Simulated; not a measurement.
## A series in volume scale on Ga

All results are calculated. Periodic Kohn-Sham DFT of a crystal at fixed atoms, scaled to volume_scale times the given cell; pressure positive in compression, energy less spherical unpolarised free atoms, largest_vzz the field gradient of largest size among the nuclei.

The cell before it is scaled or strained (space group C2/c, No. 15):
```
CELL_PARAMETERS angstrom
1.38300 -4.02650 0.00000
1.38300 4.02650 0.00000
-0.11750 0.00000 3.32990
ATOMIC_POSITIONS crystal
Ga 0.86900 0.13100 0.25000
Ga 0.13100 0.86900 0.75000
```

Settings of every row: method all-electron PAW; functional PBE; relativity scalar; k mesh 14x14x11; filling fermi-dirac; smearing width 0.03 eV; nucleus gaussian.

Atom start moment: 0 on all atoms.

Limits: no gap: field gradients move with the k mesh.

| row | volume scale | V (Å³/atom) | pressure (GPa) | largest V_zz (1e21 V/m^2) |
| --- | --- | --- | --- | --- |
| 1 | 0.94 | 17.43 | 5.979 | 2.888 |
| 2 | 0.95 | 17.616 | 5.181 | 2.854 |
| 3 | 0.96 | 17.801 | 4.421 | 2.819 |
| 4 | 0.98 | 18.172 | 3.009 | 2.743 |
| 5 | 0.99 | 18.358 | 2.362 | 2.705 |
| 6 | 1 | 18.543 | 1.755 | 2.667 |
| 7 | 1.01 | 18.728 | 1.188 | 2.631 |
| 8 | 1.02 | 18.914 | ? | ? |
| 9 | 1.04 | 19.285 | -0.29 | 2.529 |
| 10 | 1.05 | 19.47 | -0.725 | 2.497 |
| 11 | 1.06 | 19.656 | -1.136 | 2.467 |

Question: what pressure should row 8 give?

Worked fit of pressure. Take u = (V_r/V)^(2/3) − 1 with V_r = 18.45 Å³ an atom, which is twice the finite (Eulerian) strain; such expansions in the strain, on which the Birch-Murnaghan equation of state is built, carry the rest volume and the bulk modulus. The shown rows have u = 0.03864, 0.03132, 0.02416, 0.01017, 0.00334, -0.00335, -0.00992, -0.02908, -0.03524, -0.04133. Least squares give pressure = 2.0592 + 89.897 × u + 306.22 × u² GPa; a straight line predicts inner rows, each left out in turn, worse (root mean square 0.18 against 0.0086 GPa). The rows lie off it by -0.011, 0.006, 0.011, 0.004, -0.001, -0.006, -0.010, 0.006, 0.003, -0.003 (root mean square 0.007 GPa). The pressure vanishes at u = -0.0250, or V = 19.17 Å³ an atom, and there the bulk modulus at fixed shape and fractions is B = −V dP/dV = (2/3)(1 + u) dP/du = 48.5 GPa. Letting shape and atoms relax would as a rule lower it, by much in layered, chain or molecular crystals. The withheld row has u = -0.01642, so the fit gives 2.0592 + 89.897 × (-0.01642) + 306.22 × (-0.01642)² = 0.666 GPa.

The calculation gave 0.662 GPa. The fit lies 0.004 GPa (0.056 % of the column's range) above it; its largest miss of a shown row is 0.011 GPa.

The other values of row 8: largest V_zz 2.595 1e21 V/m^2.

Time and hardware: 11 timed runs behind this (inputs of 2 atoms) took 31 to 82 s of wall time each (median 53 s), on one thread of various Arm Neoverse and Intel Xeon processors. Launch command: `dft run input.yaml --threads 1 --pin off --max-ram 3072MiB --backend cpu --events-out ev --progress --plain --runs-dir out`. The hosts were shared, and the program was a development build.
